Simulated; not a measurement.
Crystal: ZrB2.

```
CELL_PARAMETERS angstrom
3.17000 0.00000 0.00000
-1.58500 2.74530 0.00000
0.00000 0.00000 3.53300
ATOMIC_POSITIONS crystal
Zr 0.00000 0.00000 0.00000
B 0.66667 0.33333 0.50000
B 0.33333 0.66667 0.50000
```

Base run:

```yaml
Program: an electronic-structure code
Functional: PBEsol
Potentials_or_basis: all-electron LAPW, scalar-relativistic
Cutoff: 255 eV (chosen from the basis error)
Basis_error_allowed: 0.002 eV/atom
k_mesh: 10 × 10 × 8
Occupations: fermi-dirac, width 0.05 eV
Spin: no spin polarisation
```

Its results: pressure -4.1 GPa.

The run is repeated on the same cell with these changes: functional from PBEsol to r2SCAN. What comes out?

Pressure 0.8 GPa.

Timing: of two timed runs behind this (inputs of 3 atoms), the shorter took 5.8 s of wall time and the longer 7.2 s, on 2 threads of Arm Neoverse V2. The hosts were shared with other jobs. The program was a development build.
